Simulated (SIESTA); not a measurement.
# LaN under changes of volume

One of the cells (18.666 Å³/atom); the others are scaled copies at fixed shape and fractional positions:

```xyz
4
Lattice="4.4585 0.0000 0.0000 0.0000 4.4585 0.0000 0.0000 0.0000 3.7561" Properties=species:S:1:pos:R:3 pbc="T T T"
La    0.0000    2.2292    2.7739
La    2.2292    0.0000    0.9822
N     0.0000    0.0000    0.0000
N     2.2292    2.2292    0.0000
```

The cell comes from a database or a generator and needn't be the stable form of this composition.

| Quantity | Value |
| --- | --- |
| Program | SIESTA 5.4.2 |
| Functional | LDA |
| Potentials or basis | PseudoDojo 0.4 standard (PBE and LDA files) |
| Basis | DZP (energy shift 0.003 Ry; two zetas on semicore shells) |
| Grid cutoff | 800 Ry |
| Energy shift | 0.003 Ry |
| k mesh | 6 × 6 × 7 |
| Occupations | fermi-dirac, width 0.05 eV |
| Spin | no spin polarisation |

```csv
volume (Å³/atom),energy over the lowest point (meV/atom),pressure (GPa),gap on the mesh (eV),largest force (eV/Å)
17.546,38.39,10.0,0.98,1.360
17.919,18.93,6.7,1.00,1.055
18.293,6.55,4.0,1.03,0.780
18.666,0.33,1.4,1.04,0.492
19.039,0.00,-1.0,1.06,0.249
19.413,?,?,?,?
19.786,14.46,-5.0,1.09,0.214
```

Task: What does the run at 19.413 Å³/atom give?

Result: Energy over the lowest point 4.94 meV/atom; pressure -3.1 GPa; gap on the mesh 1.08 eV; largest force 0.015 eV/Å.

Worked out: A Birch-Murnaghan fit of order 3 (a polynomial in V^(-2/3)) to the other rows has its minimum at 18.88 Å³/atom with B0 = V·E''(V) = 118 GPa and B' = 3.8 at fixed shape and positions, which overstates the stiffness. It gives 4.85 meV/atom at 19.413 Å³/atom, against the run's 4.94, and -dE/dV = -3.1 GPa, against -3.1. A parabola through the other rows of the gap, of slope 0.756 eV per unit of ln V there, gives 1.08 eV, against the run's 1.08.

Energies are extrapolated to zero smearing.

Caveats: the potentials were made for another functional, which shifts forces and pressure; spin-orbit coupling is left out, which moves the levels of the heavy elements; an odd mesh through Γ misses points on the zone boundary, where band edges often lie; the basis of atomic orbitals isn't converged, which shifts pressures, moduli and gaps.

Timing: 6 of the runs behind this (LDA single point; inputs of 4 atoms) took 2.2 to 2.4 min of wall time each (median 2.3 min), on one thread of Arm Neoverse V2. Launch command: `siesta < LaN.fdf > LaN.out 2>&1`. The hosts were shared with other jobs.
